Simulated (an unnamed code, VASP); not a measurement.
CuO: VASP beside the unnamed code

```
Cu O
1.0
     0.18573   -2.12794   -2.00144
    -1.97849    0.10413   -1.91983
     2.33455    2.23918   -4.29984
Cu O
2 2
Direct
  0.45623 0.53069 0.48541
  0.97428 0.98587 0.02436
  0.80166 0.74472 0.73928
  0.26782 0.23873 0.25095
```

Change from the starting cell: all atoms moved at random, sigma 0.1 Å a component, cell strained at random, sigma 0.1; volume scaled by 0.94.

Alike in both runs: task single point; functional PBE; k mesh 10 × 10 × 5; occupations fermi-dirac, width 0.05 eV; no spin polarisation.

|  | VASP | unnamed code |
| --- | --- | --- |
| version | VASP 6.6.1 | unnamed code |
| potentials or method | VASP PAW PBE potentials, release 64 (Cu, O) | JTH PAW |
| plane-wave cutoff (eV) | 520 | 1380 |
| valence electrons in the cell | 34 | 50 |

|  | VASP | unnamed code | unnamed code less VASP |
| --- | --- | --- | --- |
| gap on the k mesh at the Fermi level (eV) | none | none | - |
| pressure (GPa) | 7.6 | 7.4 | -0.19 |
| largest component of the traceless stress (GPa) | 8.00 | 7.97 | -0.032 |
| rms of the force components (eV/Å) | 0.876 | 0.862 | -0.0131 |

Atom by atom the forces differ by 0.017 eV/Å (rms over components). A gap of «none» marks a metal or a gap that the smearing closes. The functional is the same, so the differences come from potentials, cutoffs and numerics. The two sets of potentials don't hold the same shells in valence.

Caveats: the run has no spin polarisation; semilocal functionals often make such compounds metallic where correlation or magnetic order opens a gap, which also shifts bond lengths; forces of over 1 eV/Å show positions far from the minimum, so gaps and moduli don't describe the material at rest.

How long it took:

- unnamed code: 44 s of wall time on 2 threads of an Arm Neoverse V2, started by `dft run input.yaml --threads 2 --pin off --max-ram 5632MiB --backend cpu --events-out ev --progress --plain --runs-dir out`.

Each time is that of a single run on a host shared with other jobs, which can slow it. A time includes anything else that the run computed. The unnamed code was a development build.
